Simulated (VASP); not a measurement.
A run of VASP 6.6.1 is set up as follows.

INCAR

```
SYSTEM = HgSe
PREC = Accurate ; ENCUT = 520
EDIFF = 1E-8 ; ISMEAR = -1
SIGMA = 0.03 ; LREAL = .False.
LASPH = .True. ; NELM = 60
ALGO = Normal ; ISIF = 2
LWAVE = .False. ; LCHARG = .False.
GGA = PS ; LEFG = .True.
NBANDS = 16
```

The input KPOINTS:

```
regular mesh
0
Gamma
  10 10 10
  0 0 0
```

The input POSCAR:

```
HgSe
1.0
    0.0000000000      2.9046120000      2.9046120000
    2.9046120000      0.0000000000      2.9046120000
    2.9046120000      2.9046120000      0.0000000000
Hg Se
1 1
Direct
    0.0000000000      0.0000000000      0.0000000000
    0.5000000000      0.5000000000      0.5000000000
```

Potentials or basis: VASP PAW PBE potentials, release 64 (Hg, Se).

Launch:

```console
$ cat potpaw_PBE.64/Hg/POTCAR potpaw_PBE.64/Se/POTCAR > POTCAR
$ mpirun -np 1 vasp_std > vasp.out
```

Problem. Predict the pressure.

Solution. -4.2 GPa.

Problem. Estimate the band gap on the k mesh.

Solution. None (metal or under the smearing width).

Electric field gradients, principal values (V/Å²):
```csv
atom,Vxx,Vyy,Vzz
1 Hg,0.000,0.000,0.000
2 Se,0.000,0.000,-0.001
```

Caveat: the PAW data sets were made with another functional, which shifts forces and pressure a little. Spin-orbit coupling is left out, which matters for the levels of Hg.

The VASP run behind this (2 atoms in its input) needed 27 s on one MPI rank of Intel Xeon Platinum 8488C (Sapphire Rapids). The host was shared, so the time is rough.
